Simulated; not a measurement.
# YAu: a sweep of the PAW cutoff

Aim: hold YAu and all else fixed and vary the PAW cutoff, to see how far energy and properties move.

Program: an electronic-structure code. Level of theory: DFT, PBE, PAW with the program's default frozen-core files, scalar-relativistic. These are calculated values, not measurements.

**1. The starting structure**

Symmetry: Pm-3m, No. 221, cubic system. The conventional cell has a = 3.587 Å, b = 3.587 Å, c = 3.587 Å, α = 90.00°, β = 90.00°, γ = 90.00°. Y (site symmetry m-3m) is surrounded by 8 Au at 3.11 Å. Around Au (site symmetry m-3m) lie 8 Y at 3.11 Å.

As a file:

```xyz
2
Lattice="3.5866 0.0000 0.0000 0.0000 3.5866 0.0000 0.0000 0.0000 3.5866" Properties=species:S:1:pos:R:3 pbc="T T T"
Y     1.7933    1.7933    1.7933
Au    0.0000    0.0000    0.0000
```

Structure from a Materials Project entry, not relaxed further.

Atoms are numbered in the order of the input: Y1, Au2.

**2. With PAW files, cutoff 150 eV**

The input, input.yaml:

```yaml
crystal:
  lattice:
    - [3.5866487, 0.0, 0.0]
    - [0.0, 3.5866487, 0.0]
    - [0.0, 0.0, 3.5866487]
  atoms:
    - { symbol: "Y", position: [0.5, 0.5, 0.5] }
    - { symbol: Au, position: [0.0, 0.0, 0.0] }
kpoints:
  mp_grid: { grid: [10, 10, 10] }
scf:
  occupations: { method: fermi_dirac, width: 0.03 }
hamiltonian:
  xc: pbe
  pseudopotentials: { kind: paw }
output:
  forces: true
  stress: true
  eigenvalues: true
  efg: { contact_densities: true }
basis:
  ecutwfc: 150
```

On the command line:

```sh
dft run input.yaml --threads 1 --pin off --max-ram 2048MiB --backend cpu --events-out ev --progress --plain --runs-dir out
```

Standard output (excerpt; [...] marks lines left out):

```text
Warning: basis.ecutwfc = 150 eV is below the records' recommended 420 eV, and the density's cutoff is lower with it unless basis.ecutrho_ratio is high enough to keep the records' density cutoff: compare with a run at a higher cutoff
Y, Au: output.efg is read without spin–orbit coupling, which moves field gradients at and beside such atoms by some per cent and up to a factor of two; PAW files take it under magnetization.noncollinear and magnetization.spin_orbit
[...]
Pseudopotentials: kind: paw
Pseudopotential: Y, paw, valence charge 11, recommended cutoff 420 eV (normal)
Pseudopotential: Au, paw, valence charge 19, recommended cutoff 420 eV (normal)
Functional definition: PBE
[...]
Crystal: 2 atoms, lattice volume = 46.139 Å³
Basis set: ecut = 150 eV, 179 PW (Γ), exchange–correlation on 30×30×30 points (8 copies of the dense FFT grid, shifted against one another)
Bands: 19, of which v1, the nominal top of the filled ones, is band 15 counted from 1 (14 counted from 0)
Symmetry: 48 space group operations
Space group: Pm-3m (ITA 221), of the structure as read, at distance tolerance 3.6e-5 Å
k-points: 56 of 1000
[...]
SCF iter   1: F=—  HF=-16954.978339 eV  |F-HF|=—  |Δ(HF+E_count)|=         —  Δρ=2.85e-1  dr2=3.25e1  ethr=1.77e-3  ⟨swp⟩=3.6  Hψ=4043  notcnv=0
[...]
SCF iter   9: F=-16942.537894 eV  HF=-16942.537894 eV  |F-HF|=5.68e-9  |Δ(HF+E_count)|=   3.99e-8  Δρ=3.15e-6  dr2=8.99e-9  ethr=3.33e-10  ⟨swp⟩=3.6  Hψ=2600  notcnv=0
the search or the solves at the SCF's close seem to have found levels that the self-consistency loop had missed (the run counts 1). By its estimate they hold under 1e-12 electrons; where the run keeps them, the occupations were computed again with them
[...]
SCF converged after 9 iterations
Free energy (F): -16942.537894 eV
[...]
E sigma→0 (E₀):  -16942.535836 eV
Entropy (-TS):   -0.004116 eV (-2.058 meV/atom)
Fermi energy:    15.454503 eV
[...]
--- Forces (eV/Å), atoms counted from 1 ---
  atom   1  Y      0.00000000     0.00000000     0.00000000
  atom   2  Au    -0.00000000     0.00000000    -0.00000000
[...]
--- Stress (GPa, compression-positive) ---
        5.245797       0.000000       0.000000
        0.000000       5.245797       0.000000
        0.000000       0.000000       5.245797
  P = ⅓ Tr σ = 5.2458 GPa (52.458 kbar)
--- PAW observables at the nuclei: V_zz in 10²¹ V/m², potentials from the cell's mean, atoms counted from 1 ---
  atom   1  Y  V_zz =    -0.000000   η = 0.0000   by run symmetry: forbidden
            electrostatic potential = -5714.107115 V   contact ρ = 443909.774946 e/Å³
  atom   2  Au V_zz =    +0.000000   η = 0.0000   by run symmetry: forbidden
            electrostatic potential = -16421.009235 V   contact ρ = 13079212.018872 e/Å³
--- Band table (eV; the first three rows and the last of 56) ---
  k-point 0: bands = ["-101.1699", "-48.9978", "-48.9978", "-48.9978", "-29.3168", "-8.2447", "-8.2447", "-8.2447", "7.8287", "9.0497", "9.0497", "10.9318", "10.9318", "10.9318", "16.1809", "16.1809", "20.1426", "20.1426", "20.1426"]
[...]
```

It took 2 s on 1 thread, shared host.

Read from it: pressure 5.25 GPa; no gap.

**3. With PAW files, cutoff 200 eV**

input.yaml, as its differences from that of step 2:

```diff
@@ -20,3 +20,7 @@
   efg: { contact_densities: true }
+  write_density: true
+  write_potential: true
+  elf: true
+  volumetric_format: npy
 basis:
-  ecutwfc: 150
+  ecutwfc: 200
```

On the command line:

```sh
dft run input.yaml --threads 1 --pin off --max-ram 2048MiB --backend cpu --events-out ev --progress --plain --runs-dir out
```

Standard output (excerpt; [...] marks lines left out):

```text
Warning: basis.ecutwfc = 200 eV is below the records' recommended 420 eV, and the density's cutoff is lower with it unless basis.ecutrho_ratio is high enough to keep the records' density cutoff: compare with a run at a higher cutoff
Y, Au: output.efg is read without spin–orbit coupling, which moves field gradients at and beside such atoms by some per cent and up to a factor of two; PAW files take it under magnetization.noncollinear and magnetization.spin_orbit
[...]
[... 4 set-up lines as earlier in the session ...]
[...]
Crystal: 2 atoms, lattice volume = 46.139 Å³
Basis set: ecut = 200 eV, 305 PW (Γ), exchange–correlation on 36×36×36 points (8 copies of the dense FFT grid, shifted against one another)
Bands: 19, of which v1, the nominal top of the filled ones, is band 15 counted from 1 (14 counted from 0)
[...]
Entropy (-TS):   -0.001956 eV (-0.978 meV/atom)
Fermi energy:    14.895484 eV
[...]
--- Forces (eV/Å), atoms counted from 1 ---
  atom   1  Y      0.00000000     0.00000000     0.00000000
  atom   2  Au    -0.00000000     0.00000000     0.00000000
[...]
--- Stress (GPa, compression-positive) ---
        1.827610       0.000000       0.000000
       -0.000000       1.827610      -0.000000
        0.000000       0.000000       1.827610
  P = ⅓ Tr σ = 1.8276 GPa (18.276 kbar)
--- PAW observables at the nuclei: V_zz in 10²¹ V/m², potentials from the cell's mean, atoms counted from 1 ---
  atom   1  Y  V_zz =    +0.000000   η = 0.0000   by run symmetry: forbidden
            electrostatic potential = -5719.138470 V   contact ρ = 443904.612657 e/Å³
  atom   2  Au V_zz =    -0.000000   η = 0.0000   by run symmetry: forbidden
            electrostatic potential = -16445.123587 V   contact ρ = 13078929.496834 e/Å³
--- Band table (eV; the first three rows and the last of 56) ---
  k-point 0: bands = ["-94.1202", "-44.5411", "-44.5411", "-44.5411", "-28.5066", "-8.2241", "-8.2241", "-8.2241", "7.4057", "8.9850", "8.9850", "10.1159", "10.1159", "10.1159", "15.8387", "15.8387", "19.2705", "19.2705", "19.2705"]
[...]
```

Run time: 2.2 s. Hardware: 1 thread, shared host.

In short: pressure 1.83 GPa; no gap.

**4. With PAW files, cutoff 250 eV**

input.yaml, as its differences from that of step 3:

```diff
@@ -20,7 +20,3 @@
   efg: { contact_densities: true }
-  write_density: true
-  write_potential: true
-  elf: true
-  volumetric_format: npy
 basis:
-  ecutwfc: 200
+  ecutwfc: 250
```

On the command line:

```sh
dft run input.yaml --threads 1 --pin off --max-ram 2048MiB --backend cpu --events-out ev --progress --plain --runs-dir out
```

Standard output (excerpt; [...] marks lines left out):

```text
Warning: basis.ecutwfc = 250 eV is below the records' recommended 420 eV, and the density's cutoff is lower with it unless basis.ecutrho_ratio is high enough to keep the records' density cutoff: compare with a run at a higher cutoff
Y, Au: output.efg is read without spin–orbit coupling, which moves field gradients at and beside such atoms by some per cent and up to a factor of two; PAW files take it under magnetization.noncollinear and magnetization.spin_orbit
[...]
[... 4 set-up lines as earlier in the session ...]
[...]
Crystal: 2 atoms, lattice volume = 46.139 Å³
Basis set: ecut = 250 eV, 437 PW (Γ), exchange–correlation on 40×40×40 points (8 copies of the dense FFT grid, shifted against one another)
Bands: 19, of which v1, the nominal top of the filled ones, is band 15 counted from 1 (14 counted from 0)
[...]
Entropy (-TS):   -0.001712 eV (-0.856 meV/atom)
Fermi energy:    14.802846 eV
[...]
--- Forces (eV/Å), atoms counted from 1 ---
  atom   1  Y      0.00000000     0.00000000     0.00000000
  atom   2  Au    -0.00000000     0.00000000     0.00000000
[...]
--- Stress (GPa, compression-positive) ---
        1.519593       0.000000       0.000000
       -0.000000       1.519593       0.000000
        0.000000       0.000000       1.519593
  P = ⅓ Tr σ = 1.5196 GPa (15.196 kbar)
--- PAW observables at the nuclei: V_zz in 10²¹ V/m², potentials from the cell's mean, atoms counted from 1 ---
  atom   1  Y  V_zz =    +0.000000   η = 0.0000   by run symmetry: forbidden
            electrostatic potential = -5720.341448 V   contact ρ = 443904.663135 e/Å³
  atom   2  Au V_zz =    -0.000000   η = 0.0000   by run symmetry: forbidden
            electrostatic potential = -16452.387086 V   contact ρ = 13078918.560976 e/Å³
--- Band table (eV; the first three rows and the last of 56) ---
  k-point 0: bands = ["-91.8812", "-43.0827", "-43.0827", "-43.0827", "-28.3622", "-8.1976", "-8.1976", "-8.1976", "7.3334", "9.1359", "9.1359", "10.3390", "10.3390", "10.3390", "15.6374", "15.6374", "19.1214", "19.1214", "19.1214"]
[...]
```

Run time: 2 s. Hardware: 1 thread, shared host.

In short: pressure 1.52 GPa; no gap.

**5. With PAW files, cutoff 300 eV**

input.yaml, as its differences from that of step 4:

```diff
@@ -20,3 +20,7 @@
   efg: { contact_densities: true }
+  write_density: true
+  write_potential: true
+  elf: true
+  volumetric_format: npy
 basis:
-  ecutwfc: 250
+  ecutwfc: 300
```

On the command line:

```sh
dft run input.yaml --threads 1 --pin off --max-ram 2048MiB --backend cpu --events-out ev --progress --plain --runs-dir out
```

Standard output (excerpt; [...] marks lines left out):

```text
Warning: basis.ecutwfc = 300 eV is below the records' recommended 420 eV, and the density's cutoff is lower with it unless basis.ecutrho_ratio is high enough to keep the records' density cutoff: compare with a run at a higher cutoff
Y, Au: output.efg is read without spin–orbit coupling, which moves field gradients at and beside such atoms by some per cent and up to a factor of two; PAW files take it under magnetization.noncollinear and magnetization.spin_orbit
[...]
[... 4 set-up lines as earlier in the session ...]
[...]
Crystal: 2 atoms, lattice volume = 46.139 Å³
Basis set: ecut = 300 eV, 515 PW (Γ), exchange–correlation on 48×48×48 points (8 copies of the dense FFT grid, shifted against one another)
Bands: 19, of which v1, the nominal top of the filled ones, is band 15 counted from 1 (14 counted from 0)
[...]
Entropy (-TS):   -0.001634 eV (-0.817 meV/atom)
Fermi energy:    14.784677 eV
[...]
--- Forces (eV/Å), atoms counted from 1 ---
  atom   1  Y     -0.00000000    -0.00000000     0.00000000
  atom   2  Au    -0.00000000    -0.00000000     0.00000000
[...]
--- Stress (GPa, compression-positive) ---
        1.596746      -0.000000       0.000000
        0.000000       1.596746       0.000000
        0.000000      -0.000000       1.596746
  P = ⅓ Tr σ = 1.5967 GPa (15.967 kbar)
--- PAW observables at the nuclei: V_zz in 10²¹ V/m², potentials from the cell's mean, atoms counted from 1 ---
  atom   1  Y  V_zz =    +0.000000   η = 0.0000   by run symmetry: forbidden
            electrostatic potential = -5720.617867 V   contact ρ = 443904.560684 e/Å³
  atom   2  Au V_zz =    -0.000000   η = 0.0000   by run symmetry: forbidden
            electrostatic potential = -16454.306008 V   contact ρ = 13078923.211584 e/Å³
--- Band table (eV; the first three rows and the last of 56) ---
  k-point 0: bands = ["-91.3776", "-42.7488", "-42.7488", "-42.7488", "-28.3180", "-8.1707", "-8.1707", "-8.1707", "7.3260", "9.2146", "9.2146", "10.3960", "10.3960", "10.3960", "15.6704", "15.6704", "19.1334", "19.1334", "19.1334"]
[...]
```

Wall time 2.3 s (1 thread, shared host).

Read from it: pressure 1.60 GPa; no gap.

**6. With PAW files, cutoff 600 eV**

input.yaml, as its differences from that of step 5:

```diff
@@ -20,7 +20,3 @@
   efg: { contact_densities: true }
-  write_density: true
-  write_potential: true
-  elf: true
-  volumetric_format: npy
 basis:
-  ecutwfc: 300
+  ecutwfc: 600
```

On the command line:

```sh
dft run input.yaml --threads 1 --pin off --max-ram 2048MiB --backend cpu --events-out ev --progress --plain --runs-dir out
```

Standard output (excerpt; [...] marks lines left out):

```text
Y, Au: output.efg is read without spin–orbit coupling, which moves field gradients at and beside such atoms by some per cent and up to a factor of two; PAW files take it under magnetization.noncollinear and magnetization.spin_orbit
[...]
[... 4 set-up lines as earlier in the session ...]
[...]
Crystal: 2 atoms, lattice volume = 46.139 Å³
Basis set: ecut = 600 eV, 1551 PW (Γ), exchange–correlation on 60×60×60 points (8 copies of the dense FFT grid, shifted against one another)
Bands: 19, of which v1, the nominal top of the filled ones, is band 15 counted from 1 (14 counted from 0)
[... 2 set-up lines as earlier in the session ...]
k-points: 56 of 1000
[...]
  atom   1  Y      0.00000000    -0.00000000     0.00000000
  atom   2  Au    -0.00000000     0.00000000    -0.00000000
[...]
--- Stress (GPa, compression-positive) ---
        1.549082       0.000000       0.000000
        0.000000       1.549082       0.000000
        0.000000       0.000000       1.549082
  P = ⅓ Tr σ = 1.5491 GPa (15.491 kbar)
--- PAW observables at the nuclei: V_zz in 10²¹ V/m², potentials from the cell's mean, atoms counted from 1 ---
  atom   1  Y  V_zz =    +0.000000   η = 0.0000   by run symmetry: forbidden
            electrostatic potential = -5720.664943 V   contact ρ = 443904.500344 e/Å³
  atom   2  Au V_zz =    -0.000000   η = 0.0000   by run symmetry: forbidden
            electrostatic potential = -16454.710134 V   contact ρ = 13078924.809359 e/Å³
--- Band table (eV; the first three rows and the last of 56) ---
  k-point 0: bands = ["-91.2964", "-42.6957", "-42.6957", "-42.6957", "-28.3123", "-8.1680", "-8.1680", "-8.1680", "7.3223", "9.2136", "9.2136", "10.3982", "10.3982", "10.3982", "15.6631", "15.6631", "19.1302", "19.1302", "19.1302"]
[...]
```

Run time: 2.6 s. Hardware: 1 thread, shared host.

Result: pressure 1.55 GPa; no gap.

**7. The sweep in one table**

| cutoff (eV) | energy from the last row (meV/atom) | pressure (GPa) | SCF cycles, all passes | time |
| --- | --- | --- | --- | --- |
| 150 | 28607.28 | 5.25 | 9 | 2 s |
| 200 | 4914.02 | 1.83 | 8 | 2.2 s |
| 250 | 691.67 | 1.52 | 6 | 2 s |
| 300 | 62.98 | 1.60 | 6 | 2.3 s |
| 600 | 0.00 | 1.55 | 6 | 2.6 s |

Energies are those extrapolated to zero smearing.

**8. Summary of results**

```
                             quantity                       value
energy error of the loosest run (PAW)            28607.3 meV/atom
               within 1 meV/atom from  no run before the tightest
    pressure, lowest to highest (PAW)            1.52 to 5.25 GPa
```

What this shows: At the loosest setting in the table the energy misses the tightest run by 28607.3 meV/atom; even the run before the tightest is more than 1 meV/atom away, so the sweep hasn't shown convergence. The energy falls at every step, as a growing basis should make it. The pressure spans 3.73 GPa (PAW). Spin-orbit coupling is left out, though the cell holds Au; in elements this heavy it can shift bands and gaps by tenths of an eV.
